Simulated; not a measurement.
Input and command of a calculation (plane waves; scalar-relativistic PAW potentials unless the input names others):

```yaml
crystal:
  lattice:
    - [1.9419996877, -3.3636421273, 0.0]
    - [1.9419996877, -1.1212140424, -6.3505966865]
    - [12.2994608218, 0.373588519, -4.2339428109]
  atoms:
    - { symbol: Zn, position: [-0.4814440995, 0.5016029945, 0.7299540697] }
    - { symbol: Zn, position: [0.2963559005, 0.9460696612, 0.063287403] }
    - { symbol: Zn, position: [0.4074559005, 0.7238363279, 0.3966207364] }
    - { symbol: Zn, position: [0.0656188048, -0.0849007637, 0.8940745822] }
    - { symbol: Zn, position: [0.8434188048, 0.359565903, 0.2274079155] }
    - { symbol: Zn, position: [-0.0454811952, 0.1373325697, 0.5607412489] }
    - { symbol: Se, position: [0.2079250397, -0.4975943948, 0.9367668796] }
    - { symbol: Se, position: [-0.0142749603, -0.0531277281, 0.2701002129] }
    - { symbol: Se, position: [0.0968250397, -0.2753610615, 0.6034335462] }
    - { symbol: S, position: [-0.3463896761, 0.1099398995, 0.7704708019] }
    - { symbol: S, position: [0.4314103239, 0.5544065662, 0.1038041352] }
    - { symbol: S, position: [0.5425103239, 0.3321732328, 0.4371374685] }
basis:
  ecutwfc: 420
kpoints:
  mp_grid: { grid: [7, 4, 3] }
hamiltonian:
  xc: pbesol
  hubbard: { sites: [{ species: Se, l: p, u_eff: 40.0 }] }
scf:
  occupations: { method: gaussian, width: 0.05 }
  max_iter: 75
output:
  forces: true
  eigenvalues: true
  stress: true
```

```bash
dft run input.yaml --threads 2 --pin off --max-ram 5120MiB --backend cpu --events-out ev --progress --plain --runs-dir out
```

Abridged log:
```
Basis set: ecut = 420 eV, 4913 PW (Γ), exchange–correlation on 54×96×180 points (8 copies of the dense FFT grid, shifted against one another)
Bands: 83, of which v1, the nominal top of the filled ones, is band 69 counted from 1 (68 counted from 0)
Symmetry: 1 space group operations
k-points: 43 of 84 (time reversal used)
SCF iter   1: F=—  HF=-38566.961948 eV  |F-HF|=—  |Δ(HF+E_count)|=         —  Δρ=5.57e-2  dr2=6.08e0  ethr=3.10e-3  ⟨swp⟩=6.0  Hψ=14558  notcnv=0  defer=48
SCF iter   2: F=—  HF=-38587.589169 eV  |F-HF|=—  |Δ(HF+E_count)|=    2.06e1  Δρ=3.04e-2  dr2=3.67e0  ethr=3.10e-3  ⟨swp⟩=2.0  Hψ=6767  notcnv=0  defer=285
SCF iter   3: F=—  HF=-38596.767155 eV  |F-HF|=—  |Δ(HF+E_count)|=    9.18e0  Δρ=3.24e-2  dr2=1.56e0  ethr=2.66e-3  ⟨swp⟩=3.0  Hψ=7057  notcnv=0  defer=273
SCF iter   4: F=—  HF=-38595.627759 eV  |F-HF|=—  |Δ(HF+E_count)|=    1.14e0  Δρ=8.18e-3  dr2=3.18e-1  ethr=1.13e-3  ⟨swp⟩=2.0  Hψ=6178  notcnv=0  defer=273
SCF iter   5: F=—  HF=-38595.591573 eV  |F-HF|=—  |Δ(HF+E_count)|=   3.62e-2  Δρ=3.16e-3  dr2=7.72e-2  ethr=2.30e-4  ⟨swp⟩=2.0  Hψ=6687  notcnv=0  defer=271
SCF iter   6: F=—  HF=-38595.575070 eV  |F-HF|=—  |Δ(HF+E_count)|=   1.65e-2  Δρ=2.08e-3  dr2=1.04e-2  ethr=5.60e-5  ⟨swp⟩=2.0  Hψ=5951  notcnv=0  defer=271
SCF iter   7: F=—  HF=-38595.570806 eV  |F-HF|=—  |Δ(HF+E_count)|=   4.26e-3  Δρ=7.73e-4  dr2=1.69e-3  ethr=7.55e-6  ⟨swp⟩=2.0  Hψ=7347  notcnv=0  defer=268
SCF iter   8: F=—  HF=-38595.570891 eV  |F-HF|=—  |Δ(HF+E_count)|=   8.52e-5  Δρ=2.67e-4  dr2=2.74e-4  ethr=1.22e-6  ⟨swp⟩=2.0  Hψ=5592  notcnv=0  defer=268
SCF iter   9: F=—  HF=-38595.571001 eV  |F-HF|=—  |Δ(HF+E_count)|=   1.10e-4  Δρ=1.10e-4  dr2=2.79e-5  ethr=1.98e-7  ⟨swp⟩=2.0  Hψ=6268  notcnv=0  defer=268
SCF iter  10: F=—  HF=-38595.570962 eV  |F-HF|=—  |Δ(HF+E_count)|=   3.91e-5  Δρ=7.75e-5  dr2=1.06e-5  ethr=2.03e-8  ⟨swp⟩=2.0  Hψ=6275  notcnv=0  defer=268
SCF iter  11: F=—  HF=-38595.570960 eV  |F-HF|=—  |Δ(HF+E_count)|=   1.27e-6  Δρ=4.10e-5  dr2=3.14e-6  ethr=7.67e-9  ⟨swp⟩=2.0  Hψ=5131  notcnv=0  defer=268
SCF iter  12: F=—  HF=-38595.570960 eV  |F-HF|=—  |Δ(HF+E_count)|=   1.46e-7  Δρ=1.27e-5  dr2=3.90e-7  ethr=2.28e-9  ⟨swp⟩=2.0  Hψ=5606  notcnv=0  defer=268
SCF iter  13: F=-38595.570960 eV  HF=-38595.570961 eV  |F-HF|=9.05e-8  |Δ(HF+E_count)|=   1.95e-7  Δρ=6.00e-6  dr2=9.31e-8  ethr=7.25e-11  ⟨swp⟩=12.1  Hψ=17922  notcnv=0
SCF 1 converged in 13 iterations: F = -38595.570960 eV  dr2 = 9.31e-8
SCF converged after 13 iterations
Free energy (F): -38595.570960 eV
Harris-Foulkes:  -38595.570961 eV  (|F-HF|=9.05e-8)
Internal energy: -38595.570960 eV  (E = F + TS)
E sigma→0 (E₀):  -38595.570960 eV
Fermi energy:    5.418111 eV
--- Forces (eV/Å), atoms counted from 1 ---
  atom   1  Zn     0.87406574     0.50464396    -0.56259432
  atom   2  Zn     0.92729047     0.53559659    -0.42867553
  atom   3  Zn     0.07551088     0.04358408     0.22159695
  atom   4  Zn    -0.56288376    -0.32500394     1.68378030
  atom   5  Zn    -0.28876705    -0.16662059    -0.33308469
  atom   6  Zn    -0.40371946    -0.23306992     0.04551028
  atom   7  Se    -2.84912575    -1.64593574     1.43934199
  atom   8  Se     0.08609985     0.04965065     0.21195806
  atom   9  Se    -0.31566757    -0.18225843    -0.12645015
  atom  10  S      0.57462615     0.33186008    -0.18107389
  atom  11  S      1.38662162     0.80123039    -2.04109137
  atom  12  S      0.49595070     0.28632376     0.07080785
--- Stress (GPa, compression-positive) ---
        3.300108      -0.468332      -1.578178
       -0.468332       3.842700      -0.912188
       -1.578178      -0.912188      -6.985102
  P = ⅓ Tr σ = 0.0526 GPa (0.526 kbar)
Occupation matrices written to <dir>
```

Q: Find the fault.

A: The fault is an enormous or negative U (hamiltonian.hubbard: not typed → {"sites": [{"species": "Se", "l": "p", "u_eff": 40.0}]}, the first being the value of the sound run). Setting it back cures it. The run converged all the same, with an energy at zero smearing 1.8 eV/atom above the reference's (the Hamiltonian itself differs), pressure 0.05 GPa, largest force 3.591 eV/Å, gap on the mesh 0.41 eV, so convergence alone doesn't show that an input is right. A reference run from the same start on usual settings converged with pressure 0.41 GPa, largest force 1.430 eV/Å, no gap on the mesh.

The run took 55 s on 2 threads of AMD EPYC 7B13 (Zen 3), on a shared host, peak memory 1.3 GiB.